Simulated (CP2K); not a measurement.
**FeO: single point with PBEsol**

Crystal: FeO.

```
Fe O
1.0
     6.09639    0.00000    0.00000
     1.52410    2.63982    0.00000
     1.52410    0.87994    2.48884
Fe O
2 2
Direct
  0.00000 0.00000 0.00000
  0.50000 0.00000 0.00000
  0.25000 0.50000 0.50000
  0.75000 0.50000 0.50000
```

```yaml
Program: CP2K 2026.2
Task: single point
Functional: PBEsol
Potentials_or_basis: POTENTIAL_UZH Fe GTH-PBE-q16, O GTH-PBE-q6; DZVP-MOLOPT-PBE-GTH basis
Density_cutoff: 8163 eV
k_mesh: 8 × 8 × 8
Occupations: fermi-dirac, width 0.05 eV
Spin: no spin polarisation
```

| Property | Result |
| --- | --- |
| Pressure | -32.8 GPa |
| Band gap on the k mesh | none (metal or under the smearing width) |
| Mulliken charges | Fe +0.68; O -0.68 e |

Levels at points of the mesh, in eV from the Fermi level:
| k point | band 19 | band 20 | band 21 | band 22 | band 23 | band 24 | band 25 | band 26 |
| --- | --- | --- | --- | --- | --- | --- | --- | --- |
| (0.00, 0.00, 0.00) | -1.29 | -0.89 | -0.89 | -0.28 | -0.28 | -0.05 | 0.73 | 1.70 |
| (0.00, 0.00, 0.50) | -0.28 | -0.28 | -0.05 | 0.00 | 0.05 | 0.05 | 1.70 | 1.70 |
| (0.50, 0.00, 0.00) | -0.79 | -0.79 | -0.76 | -0.76 | 0.58 | 0.58 | 0.58 | 0.58 |
| (0.50, 0.00, 0.50) | -0.13 | -0.13 | -0.02 | -0.02 | 0.65 | 0.65 | 0.66 | 0.66 |

It took 63 s on 1 thread of Arm Neoverse V1 (shared host), peak memory 0.35 GiB.

Caveat: Mulliken charges move with the basis; the pressure on the cell as given is tens of GPa; the potentials were made for another functional, which shifts forces and pressure; the basis of atomic orbitals isn't converged, which shifts pressures, moduli and gaps; the run has no spin polarisation; semilocal functionals often make such compounds metallic where correlation or magnetic order opens a gap, which also shifts bond lengths. Spin polarisation is off, so any magnetic state and its effect on volume and gap are missing.
